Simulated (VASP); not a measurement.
# TaC (Fm-3m) in VASP: notebook

The runs below take TaC through single point, relaxation of the atoms, with PBE, PBEsol+D3(BJ), PBE+D4, AM05+D4.

All numbers are computed with VASP 6.6.1; they aren't measurements. Logs are shortened: lines on timing, memory, paths and dates and some standing lists are left out, and cuts for length are marked.

## 1. The structure

It takes space group Fm-3m (No. 225, cubic). The conventional cell has a = 4.446 Å, b = 4.446 Å, c = 4.446 Å, α = 90.00°, β = 90.00°, γ = 90.00°. Around Ta (site symmetry m-3m) lie 6 C at 2.22 Å. C (site symmetry m-3m) has 6 Ta at 2.22 Å as nearest neighbours.

## 2. Single point, PBE

INCAR

```
ALGO = Fast ; EDIFF = 1E-6
ENCUT = 520 ; GGA = PE
ISIF = 2 ; ISMEAR = 0
LASPH = True ; LCHARG = False
LREAL = False ; LWAVE = False
NELM = 80 ; PREC = Accurate
SIGMA = 0.02
```

KPOINTS

```
k-points
0
Gamma
  10 10 10
```

POSCAR

```
TaC
1.0
    0.0000000000      2.2230000000      2.2230000000
    2.2230000000      0.0000000000      2.2230000000
    2.2230000000      2.2230000000      0.0000000000
Ta C
1 1
Direct
    0.0000000000      0.0000000000      0.0000000000
    0.5000000000      0.5000000000      0.5000000000
```

Potentials or basis: VASP PAW PBE potentials, release 54 (Ta_pv, C).

The run is started by

```sh
$ cat potpaw_PBE.54/Ta_pv/POTCAR potpaw_PBE.54/C/POTCAR > POTCAR
$ mpirun -np 1 vasp_std > vasp.out
```

OUTCAR:

```text
EDIFF = 1E-6
   ENCUT = 520
   GGA = PE
   ISIF = 2
   ISMEAR = 0
   LASPH = True
   LREAL = False
   NELM = 80
   PREC = Accurate

 ion  position               nearest neighbor table
   1  0.000  0.000  0.000-   2 2.22   2 2.22   2 2.22   2 2.22   2 2.22   2 2.22
   2  0.500  0.500  0.500-   1 2.22   1 2.22   1 2.22   1 2.22   1 2.22   1 2.22

  LATTYP: Found a face centered cubic cell.
 ALAT       =     4.4460000000

  Lattice vectors:

 A1 = (   0.0000000000,   2.2230000000,   2.2230000000)
 A2 = (   2.2230000000,   0.0000000000,   2.2230000000)
 A3 = (   2.2230000000,   2.2230000000,   0.0000000000)

Analysis of symmetry for initial positions (statically):
=====================================================================
 Subroutine PRICEL returns:
 Original cell was already a primitive cell.

 Routine SETGRP: Setting up the symmetry group for a
 face centered cubic supercell.

 Subroutine GETGRP returns: Found 48 space group operations
 (whereof 48 operations were pure point group operations)
 out of a pool of 48 trial point group operations.

The static configuration has the point symmetry O_h .

Analysis of symmetry for dynamics (positions and initial velocities):
=====================================================================
 Subroutine PRICEL returns:
 Original cell was already a primitive cell.

 Routine SETGRP: Setting up the symmetry group for a
 face centered cubic supercell.

 Subroutine GETGRP returns: Found 48 space group operations
 (whereof 48 operations were pure point group operations)
 out of a pool of 48 trial point group operations.

The dynamic configuration has the point symmetry O_h .

 Subroutine INISYM returns: Found 48 space group operations
 (whereof 48 operations are pure point group operations),
 and found     1 'primitive' translations

----------------------------------------------------------------------------------------

                                     Primitive cell

  volume of cell :      21.9709

  direct lattice vectors                    reciprocal lattice vectors
     0.000000000  2.223000000  2.223000000    -0.224921278  0.224921278  0.224921278
     2.223000000  0.000000000  2.223000000     0.224921278 -0.224921278  0.224921278
     2.223000000  2.223000000  0.000000000     0.224921278  0.224921278 -0.224921278

  length of vectors
     3.143796749  3.143796749  3.143796749     0.389575080  0.389575080  0.389575080

  position of ions in fractional coordinates (direct lattice)
     0.000000000  0.000000000  0.000000000
     0.500000000  0.500000000  0.500000000

  ion indices of the primitive-cell ions
   primitive index   ion index
                 1           1
                 2           2

----------------------------------------------------------------------------------------

 KPOINTS: k-points

Automatic generation of k-mesh.
 Grid dimensions read from file:
 generate k-points for:   10   10   10

 Generating k-lattice:

  Cartesian coordinates                     Fractional coordinates (reciprocal lattice)
    -0.022492128  0.022492128  0.022492128     0.100000000  0.000000000  0.000000000
     0.022492128 -0.022492128  0.022492128     0.000000000  0.100000000  0.000000000
     0.022492128  0.022492128 -0.022492128     0.000000000  0.000000000  0.100000000

  Length of vectors
     0.038957508  0.038957508  0.038957508

  Shift w.r.t. Gamma in fractional coordinates (k-lattice)
     0.000000000  0.000000000  0.000000000

 Subroutine IBZKPT returns following result:
 ===========================================

 Found     47 irreducible k-points:

 Following reciprocal coordinates:
            Coordinates               Weight
  0.000000  0.000000  0.000000      1.000000
  0.100000  0.000000  0.000000      8.000000
  0.200000  0.000000  0.000000      8.000000
  0.300000  0.000000  0.000000      8.000000
  0.400000  0.000000  0.000000      8.000000
  0.500000  0.000000  0.000000      4.000000
[... 16 lines left out ...]
  0.300000  0.300000  0.000000      6.000000
  0.400000  0.300000  0.000000     24.000000
 [... further k-points ...]
   k-points           NKPTS =     47   k-points in BZ     NKDIM =     47   number of bands    NBANDS=     11
   number of dos      NEDOS =    301   number of ions     NIONS =      2
   total plane-waves  NPLWV =  13824
   dimension x,y,z NGX =    24 NGY =   24 NGZ =   24
   dimension x,y,z NGXF=    48 NGYF=   48 NGZF=   48
   ions per type =               1   1
   NGX,Y,Z   is equivalent  to a cutoff of  12.69, 12.69, 12.69 a.u.
   NGXF,Y,Z  is equivalent  to a cutoff of  25.38, 25.38, 25.38 a.u.
 SYSTEM =  unknown system
   PREC   = accura    normal or accurate (medium, high low for compatibility)
   ISTART =      0    job   : 0-new  1-cont  2-samecut
   ICHARG =      2    charge: 1-file 2-atom 10-const
   ISPIN  =      1    spin polarized calculation?
   LNONCOLLINEAR =      F non collinear calculations
   LSORBIT =      F    spin-orbit coupling
   LASPH  =      T    aspherical Exc in radial PAW
   ENCUT  =  520.0 eV  38.22 Ry    6.18 a.u.   5.85  5.85  5.85*2*pi/ulx,y,z
   NELM   =     80;   NELMIN=  2; NELMDL= -5     # of ELM steps
   EDIFF  = 0.1E-05   stopping-criterion for ELM
   LREAL  =      F    real-space projection
   EDIFFG = 0.1E-04   stopping-criterion for IOM
   NSW    =      0    number of steps for IOM
   IBRION =     -1    ionic relax: 0-MD 1-quasi-New 2-CG
   NFREE  =      0    steps in history (QN), initial steepest desc. (CG)
   ISIF   =      2    stress and relaxation
   ISYM   =      2    0-nonsym 1-usesym 2-fastsym
   POTIM  = 0.5000    time-step for ionic-motion
   TEBEG  =    0.0;   TEEND  =   0.0 temperature during run
   PSTRESS=    0.0 pullay stress
   NELECT =      15.0000    total number of electrons
   NUPDOWN=      -1.0000    fix difference up-down
   EMIN   =  10.00;   EMAX   =-10.00  energy-range for DOS
   EFERMI =   0.00;   METHOD = LEGACY
   ISMEAR =     0;   SIGMA  =   0.02  broadening in eV -4-tet -1-fermi 0-gaus
   EFERMI_NEDOS =   21; number of points for ismear=-14 and -15
   IALGO  =     68    algorithm
   IMIX   =      4    mixing-type and parameters
     AMIX     =   0.40;   BMIX     =  1.00
     AMIX_MAG =   1.60;   BMIX_MAG =  1.00
  volume/ion in A,a.u.               =      10.99        74.13
  Fermi-wavevector in a.u.,A,eV,Ry     =   1.441526  2.724089 28.272865  2.077997
  Thomas-Fermi vector in A             =   2.560148
   LORBIT       =      0    0 simple, 1 ext, 2 COOP (PROOUT), +10 PAW based schemes
   GGA     = PE    functional components
   LHFCALC =     F    Hartree Fock is set to
   AEXX    =    0.0000 exact exchange contribution
   IVDW    =     0    specifies the selected vdW correction
   LEPSILON=     F    determine dielectric tensor
   LRPA    =     F    only Hartree local field effects (RPA)
 non-spin polarized calculation
 RMM-DIIS sequential band-by-band and
 Gauss-broadening in eV      SIGMA  =   0.02
  energy-cutoff  :      520.00
  volume of cell :       21.97
 maximum number of plane-waves:       609
   NGX = 11   NGY = 11   NGZ = 11

 number of electron      15.0000001 magnetization

 Free energy of the ion-electron system (eV)
  ---------------------------------------------------
  ext. energy  EPLUGINS =         0.00000000
  ---------------------------------------------------
  free energy    TOTEN  =       -22.20145982 eV

  energy without entropy =      -22.20128822  energy(sigma->0) =      -22.20137402

 E-fermi :   8.3772     XC(G=0): -13.2352

 val. band max:        8.3727065571   @ k =   0.2000   0.0000   0.0000
 cond. band min:       8.5750174735   @ k =  -0.4000   0.3000   0.0000
 fundamental gap:      0.2023109164
 Fermi energy:         8.3772127122

 k-point     1 :       0.0000    0.0000    0.0000
  band No.  band energies     occupation
      1     -26.5861      2.00000
      2     -26.5861      2.00000
      3     -26.5861      2.00000
      4      -6.4054      2.00000
      5       7.1165      2.00000
      6       7.1165      2.00000
      7       7.1165      2.00000
      8       7.9721      2.00000
      9       7.9721      2.00000
     10       7.9721      2.00000
     11       9.1233      0.00000

 k-point     2 :       0.1000    0.0000    0.0000
  band No.  band energies     occupation
      1     -26.6601      2.00000
      2     -26.5935      2.00000
      3     -26.5935      2.00000
      4      -6.1222      2.00000
      5       5.9061      2.00000
      6       6.3509      2.00000
      7       6.3509      2.00000
      8       7.6651      2.00000
      9       7.6651      2.00000
     10       8.6099      0.00000
     11      10.7597      0.00000

 k-point     3 :       0.2000    0.0000    0.0000
  band No.  band energies     occupation
      1     -26.8493      2.00000
      2     -26.6128      2.00000
      3     -26.6128      2.00000
      4      -5.3288      2.00000
      5       4.1075      2.00000
      6       4.9274      2.00000
      7       4.9274      2.00000
      8       8.3727      1.25000
      9       8.3727      1.25000
     10       9.1850      0.00000
     11      13.0904      0.00000

 k-point     4 :       0.3000    0.0000    0.0000
  band No.  band energies     occupation
      1     -27.0744      2.00000
      2     -26.6366      2.00000
      3     -26.6366      2.00000
      4      -4.1697      2.00000
      5       2.3154      2.00000
      6       3.8368      2.00000
      7       3.8368      2.00000
      8       9.4872      0.00000
      9       9.4872      0.00000
     10       9.9003      0.00000
     11      15.4596      0.00000

 k-point     5 :       0.4000    0.0000    0.0000
  band No.  band energies     occupation
      1     -27.2501      2.00000
      2     -26.6556      2.00000
      3     -26.6556      2.00000
      4      -2.8439      2.00000
      5       0.6869      2.00000
      6       3.1667      2.00000
      7       3.1667      2.00000
      8      10.6555      0.00000
      9      10.6555      0.00000
     10      11.0536      0.00000
     11      15.4204      0.00000
[... 211 lines left out ...]
 k-point    21 :      -0.3000    0.2000    0.0000
  band No.  band energies     occupation
      1     -27.1410      2.00000
      2     -26.8445      2.00000
      3     -26.6638      2.00000
      4      -3.0547      2.00000
      5       1.1217      2.00000
      6       3.3559      2.00000
      7       3.5719      2.00000
      8       9.7148      0.00000
      9      10.9641      0.00000
     10      11.6209      0.00000
     11      13.8361      0.00000

 k-point    22 :      -0.2000    0.2000    0.0000
  band No.  band energies     occupation
      1     -27.0340      2.00000
      2     -26.7812      2.00000
      3     -26.6290      2.00000
      4      -3.9377      2.00000
      5       2.0986      2.00000
      6       3.6238      2.00000
      7       3.9775      2.00000
      8       8.7569      0.00000
      9      10.7959      0.00000
     10      11.0890      0.00000
     11      12.5328      0.00000

 k-point    23 :       0.3000    0.3000    0.0000
  band No.  band energies     occupation
      1     -27.0279      2.00000
      2     -26.7535      2.00000
      3     -26.7535      2.00000
      4      -4.3256      2.00000
      5       2.2798      2.00000
      6       4.7469      2.00000
      7       6.1122      2.00000
      8       6.1122      2.00000
      9      10.3270      0.00000
     10      12.2647      0.00000
     11      12.2647      0.00000

 k-point    24 :       0.4000    0.3000    0.0000
  band No.  band energies     occupation
      1     -27.1201      2.00000
      2     -26.8028      2.00000
      3     -26.7804      2.00000
      4      -4.0376      2.00000
      5       2.4128      2.00000
      6       4.0920      2.00000
      7       5.7386      2.00000
      8       6.6096      2.00000
      9      11.2305      0.00000
     10      12.5108      0.00000
     11      12.7337      0.00000

 [... further k-points ...]

------------------------ aborting loop because EDIFF is reached ----------------------------------------

  FORCE on cell =-STRESS in cart. coord.  units (eV):
  Direction    XX          YY          ZZ          XY          YZ          ZX
  --------------------------------------------------------------------------------------
  -------------------------------------------------------------------------------------
  Total        1.0011828      1.0011828      1.0011828     -0.0000000      0.0000000     -0.0000000
  in kB       73.0088617     73.0088617     73.0088617     -0.0000000      0.0000000     -0.0000000
  external PRESSURE =      73.0088617 kB  Pullay stress =       0.0000000 kB

 VOLUME and BASIS-vectors are now :
 -----------------------------------------------------------------------------
  energy-cutoff  :      520.00
  volume of cell :       21.97
      direct lattice vectors                 reciprocal lattice vectors
     0.000000000  2.223000000  2.223000000    -0.224921278  0.224921278  0.224921278
     2.223000000  0.000000000  2.223000000     0.224921278 -0.224921278  0.224921278
     2.223000000  2.223000000  0.000000000     0.224921278  0.224921278 -0.224921278

 POSITION                                       TOTAL-FORCE (eV/Angst)
 -----------------------------------------------------------------------------------
      0.00000      0.00000      0.00000         0.000000     -0.000000     -0.000000
      2.22300      2.22300      2.22300         0.000000      0.000000      0.000000
 -----------------------------------------------------------------------------------
    total drift:                                0.000000     -0.000000     -0.000000

  FREE ENERGIE OF THE ION-ELECTRON SYSTEM (eV)
  ---------------------------------------------------
  free  energy   TOTEN  =       -22.2014598194 eV

  energy  without entropy=      -22.2012882153  energy(sigma->0) =      -22.20137402
```

It took 5.5 s on 1 thread of Intel Xeon 6975P-C (Granite Rapids), shared host; peak memory 0.14 GiB.

Results:

- Free energy: -22.2015 eV
- Pressure: 7.3 GPa
- Band gap on the k mesh: none (metal or under the smearing width)

Levels at points of the mesh, in eV from the Fermi level:
| k point | band 5 | band 6 | band 7 | band 8 | band 9 | band 10 | band 11 |
| --- | --- | --- | --- | --- | --- | --- | --- |
| (0.00, 0.00, 0.00) | -1.26 | -1.26 | -1.26 | -0.41 | -0.41 | -0.41 | 0.75 |
| (0.50, 0.00, 0.00) | -8.70 | -5.44 | -5.44 | 2.84 | 2.84 | 3.82 | 5.50 |
| (0.50, 0.50, 0.00) | -4.55 | -4.50 | -1.69 | -1.69 | 2.72 | 4.22 | 4.22 |

Spin-orbit coupling is left out, which matters for the levels of Ta.

## 3. Single point, PBE

run.py

```python
from ase import Atoms
from ase.calculators.vasp import Vasp
from ase.dft.bandgap import bandgap

atoms = Atoms(
    ['Ta', 'C'],
    cell=[[0.0, 2.223, 2.223], [2.223, 0.0, 2.223], [2.223, 2.223, 0.0]],
    scaled_positions=[[0.0, 0.0, 0.0], [0.5, 0.5, 0.5]],
    pbc=True,
)
calc = Vasp(
    directory='calc',
    xc='pbe',
    pp='PBE',
    setups='recommended',
    pp_version='54',
    prec='Accurate',
    encut=520,
    ediff=1e-06,
    ismear=0,
    sigma=0.02,
    lreal=False,
    lasph=True,
    nelm=80,
    algo='Normal',
    isif=2,
    lwave=False,
    lcharg=True,
    lelf=True,
    lvhar=True,
    kpts=[10, 10, 10],
    gamma=True,
    nbands=14,
)
atoms.calc = calc

print('energy (eV):', atoms.get_potential_energy())
print('free energy (eV):', atoms.get_potential_energy(force_consistent=True))
print('forces (eV/A):')
print(atoms.get_forces())
print('stress (eV/A^3, Voigt):', atoms.get_stress())
print('Fermi level (eV):', calc.get_fermi_level())
gap, top, bottom = bandgap(calc)
print('band gap (eV):', gap, 'from (spin, k, band)', top, 'to', bottom)
```

Potentials or basis: VASP PAW PBE potentials, release 54 (Ta_pv, C).

The run is started by

```sh
$ python run.py
```

What it wrote:

```text
energy (eV): -22.20137405
free energy (eV): -22.20145985
forces (eV/A):
[[-0. -0. -0.]
 [ 0.  0.  0.]]
stress (eV/A^3, Voigt): [-0.0457679 -0.0457679 -0.0457679 -0.        -0.        -0.       ]
Fermi level (eV): 8.37697562
band gap (eV): 0.0 from (spin, k, band) (None, None, None) to (None, None, None)
```

OUTCAR:

```text
ENCUT = 520.000000
   EDIFF = 1.00e-06
   GGA = PE
   PREC = Accurate
   ISIF = 2
   ISMEAR = 0
[... 630 lines left out ...]
      0.00000      0.00000      0.00000        -0.000000     -0.000000     -0.000000
      2.22300      2.22300      2.22300         0.000000      0.000000      0.000000
 -----------------------------------------------------------------------------------
    total drift:                                0.000000     -0.000000     -0.000000

  FREE ENERGIE OF THE ION-ELECTRON SYSTEM (eV)
  ---------------------------------------------------
  free  energy   TOTEN  =       -22.2014598528 eV

  energy  without entropy=      -22.2012882486  energy(sigma->0) =      -22.20137405
```

INCAR:

```text
ENCUT = 520.000000
SIGMA = 0.020000
EDIFF = 1.00e-06
ALGO = Normal
GGA = PE
PREC = Accurate
ISIF = 2
ISMEAR = 0
NBANDS = 14
NELM = 80
LASPH = .TRUE.
LCHARG = .TRUE.
LELF = .TRUE.
LVHAR = .TRUE.
LWAVE = .FALSE.
LREAL = .FALSE.
```

Wall time 7.3 s (1 thread of Intel Xeon 6975P-C (Granite Rapids), shared host); peak memory 0.14 GiB.

Results:

- Free energy: -22.2015 eV
- Pressure: 7.3 GPa
- Band gap on the k mesh: none (metal or under the smearing width)

## 4. Relaxation of the atoms, PBEsol+D3(BJ), spin-orbit coupling, no magnetisation (cell strained at random at fixed volume)

INCAR

```
ALGO = Normal
EDIFF = 1E-6
EDIFFG = -0.01
ENCUT = 500
GGA = PS
GGA_COMPAT = False
IBRION = 2
ISIF = 2
ISMEAR = 0
IVDW = 12
LASPH = True
LCHARG = False
LMAXMIX = 4
LORBIT = 11
LREAL = False
LSORBIT = True
LWAVE = False
MAGMOM = 0 0 0 0 0 0
NELM = 80
NSW = 40
PREC = Accurate
SIGMA = 0.05
```

KPOINTS

```
k-points
0
Gamma
  7 7 7
```

POSCAR

```
TaC
1.0
   -0.0285290000      2.2071230000      2.2080010000
    2.2229300000     -0.0309740000      2.2104460000
    2.2119670000      2.1986050000     -0.0200110000
Ta C
1 1
Selective dynamics
Direct
    0.0000000000      0.0000000000      0.0000000000  F F F
    0.5000000000      0.5000000000      0.5000000000  T T T
```

Potentials or basis: VASP PAW PBE potentials, release 64 (Ta, C).

The run is started by

```sh
$ cat potpaw_PBE.64/Ta/POTCAR potpaw_PBE.64/C/POTCAR > POTCAR
$ mpirun -np 1 vasp_ncl > vasp.out
```

It took 40 s on 1 thread of Intel Xeon 6975P-C (Granite Rapids), shared host; peak memory 0.27 GiB.

Results (log left out):

```yaml
Free_energy: -24.6234 eV
Pressure_after_relaxing: -8.1 GPa
Valence_electrons_inside_the_program's_atomic_spheres: Ta 5.20; C 2.44
Dispersion_energy_per_atom: -0.461 eV
```

Stress tensor (GPa, compression positive):
```
-10.87   2.81   1.09
  2.81  -6.78   1.29
  1.09   1.29  -6.71
```

Final structure:
```cif
data_structure
_symmetry_space_group_name_H-M 'P 1'
_symmetry_Int_Tables_number 1
_cell_length_a 3.1221
_cell_length_b 3.1350
_cell_length_c 3.1188
_cell_angle_alpha 60.567
_cell_angle_beta 60.834
_cell_angle_gamma 60.976
_cell_volume 21.97
loop_
_atom_site_label
_atom_site_type_symbol
_atom_site_fract_x
_atom_site_fract_y
_atom_site_fract_z
_atom_site_occupancy
Ta1 Ta 0.00000 0.00000 0.00000 1
C1 C 0.50000 0.50000 0.50000 1
```

Caveat: the relaxation stopped at its first step, so nothing moved; the PAW data sets were made with another functional, which shifts forces and pressure a little.

[end of part 1 of 2]
